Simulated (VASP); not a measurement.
The system is Cu3Pd.

```
CELL_PARAMETERS angstrom
3.69000 0.00000 0.00000
0.00000 3.69000 0.00000
0.00000 0.00000 3.69000
ATOMIC_POSITIONS crystal
Pd 0.00000 0.00000 0.00000
Cu 0.50000 0.50000 0.00000
Cu 0.50000 0.00000 0.50000
Cu 0.00000 0.50000 0.50000
```

```yaml
Program: VASP 6.6.1
Task: relaxation of cell and atoms
Functional: PBEsol
Potentials_or_basis: VASP PAW PBE potentials, release 64 (Pd, Cu)
Cutoff: 600 eV
k_mesh: 6 × 6 × 6
Occupations: fermi-dirac, width 0.05 eV
Spin: no spin polarisation
```

At the start: pressure -4.4 GPa; volume 12.56 Å³/atom.

Question: How do energy, volume and symmetry change on relaxing?

Answer: Over 3 steps the energy falls by 5.0 meV/atom and the volume is 12.22 Å³/atom (-2.7 %); space group Pm-3m (No. 221, to 0.05 Å).

Step by step:
| step | energy change (eV) | largest force (eV/Å) | pressure (GPa) | volume (Å³) |
| --- | --- | --- | --- | --- |
| 1 | 0.0000 | 0.0000 | -4.45 | 50.24 |
| 2 | -0.0051 | 0.0000 | 4.33 | 47.75 |
| 3 | -0.0198 | 0.0000 | 0.02 | 48.87 |

Final structure:
```
Pd Cu
1.0
     3.65605    0.00000    0.00000
     0.00000    3.65605    0.00000
     0.00000    0.00000    3.65605
Pd Cu
1 3
Direct
  0.00000 0.00000 0.00000
  0.50000 0.50000 0.00000
  0.50000 0.00000 0.50000
  0.00000 0.50000 0.50000
```

Caveat: the PAW data sets were made with another functional, which shifts forces and pressure a little.

Cost: the PBEsol cell relaxation behind this (4 atoms in its input) took 36 s (wall time) on 2 MPI ranks of Intel Xeon Platinum 8488C (Sapphire Rapids). The command was `mpirun -np 2 vasp_std > vasp.out`. The host was shared, so the time is rough.
